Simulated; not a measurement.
What settings do to one calculation: wurtzite alloy of GaP and InP (4 of 8 Ga sites exchanged), 16 atoms with displaced atoms

unnamed code (PAW, plane waves), atoms fixed. The base input:

```yaml
crystal:
  lattice:
    - [7.944703, 0.000000, 0.000000]
    - [0.000000, 6.880315, 0.000000]
    - [0.000000, 0.000000, 6.532422]
  atoms:
    - { symbol: Ga, position: [0.007744, 0.343083, 0.024826] }
    - { symbol: Ga, position: [0.254929, 0.838567, 0.018204] }
    - { symbol: Ga, position: [0.719730, 0.826246, 0.013528] }
    - { symbol: Ga, position: [0.984125, 0.654893, 0.497627] }
    - { symbol: In, position: [0.508705, 0.325989, 0.998646] }
    - { symbol: In, position: [0.251485, 0.149825, 0.519179] }
    - { symbol: In, position: [0.749523, 0.156208, 0.501375] }
    - { symbol: In, position: [0.502110, 0.647598, 0.492556] }
    - { symbol: P, position: [0.004526, 0.312274, 0.388201] }
    - { symbol: P, position: [0.495603, 0.329015, 0.354964] }
    - { symbol: P, position: [0.220460, 0.837156, 0.380235] }
    - { symbol: P, position: [0.763190, 0.845698, 0.396157] }
    - { symbol: P, position: [0.258547, 0.174786, 0.883393] }
    - { symbol: P, position: [0.021006, 0.656733, 0.866962] }
    - { symbol: P, position: [0.749006, 0.167822, 0.877633] }
    - { symbol: P, position: [0.502636, 0.685191, 0.875140] }
kpoints:
  mp_grid: { grid: [2, 2, 2], shift: [0.5, 0.5, 0.5] }
hamiltonian:
  xc: pbesol
scf:
  occupations: { method: fermi_dirac, width: 0.01 }
output:
  forces: true
  eigenvalues: true
  stress: true
  populations: true
```

Command:

```sh
dft run in.yaml --threads 7 --pin off --max-ram 13300MiB --runs-dir r --events-out ev --progress --plain
```

It converged in 8 iterations and 2.9 s of wall time on 7 threads of a Neoverse-V2 processor, on a host shared with other runs; peak host memory 1 GiB; largest force component 3.56 eV/Å, pressure 3.63 GPa. The cutoff was the default, 420 eV. The base isn't a converged reference: it has few k points, and its atoms are unrelaxed. Each run below changes the keys shown and caps the iterations.

| run | changed | ending | iterations | free energy less the base (meV per atom) | rms change of forces (eV/Å) | change of pressure (GPa) | wall time (s, shared host) |
| --- | --- | --- | --- | --- | --- | --- | --- |
| 1 | dispersion d4, occupations tetrahedron, max_iter 60 | converged | 8 | other zero | 0.002 | -1.48 | 2.3 CPU |
| 2 | ecutwfc 400 eV, xc hf, accuracy high, max_iter 90 | converged | 30 | other zero | 0.601 | 5.92 | 89 CPU |
| 3 | occupations cold, max_iter 100 | converged | 8 | 0.0 | 0.000 | 0.00 | 2 CPU |
| 4 | dispersion rvv10, max_iter 70 | refused | – | – | – | – | – |
| 5 | accuracy low (cutoff and grids as in the base), max_iter 60, k points the single k point (½, ½, ½) | converged | 9 | -119.4 | 0.259 | -1.77 | 0.7 CPU |
| 6 | mixing beta 0.2, max_iter 80 | converged | 9 | 0.0 | 0.000 | 0.00 | 2.2 CPU |
| 7 | xc_grid 2 (2 is the default), max_iter 90 | converged | 8 | 0.0 | 0.000 | 0.00 | 2 CPU |
| 8 | n_extra_bands 1, accuracy high, dispersion d4, max_iter 80 | converged | 11 | other zero | 0.002 | -1.48 | 2.7 CPU |

«Other zero»: another functional, charge or dispersion term moves the zero of energy, so the difference says nothing of accuracy.

Runs with exact exchange count the iterations of all their loops.

Which changes leave the result alone, and which of the same physical model moves the forces most?

The forces move by under 0.002 eV/Å in runs 3, 6, 7. Run 5 (accuracy low (cutoff and grids as in the base), max_iter 60, k points the single k point (½, ½, ½)) moves them most among the runs with the same functional, charge and dispersion term, by 0.259 eV/Å.

Why did some runs give no result?

- run 4: inconsistent input (hamiltonian.dispersion, hamiltonian.xc): `dispersion: rvv10` has no transferable b for PBE exchange — Sabatini et al. (2013) fitted b=6.3 to rPW86, and the PBE refits of Peng & Perdew (2017) are task-dependent (b=6.6 S22 / b=10.0 layered). …
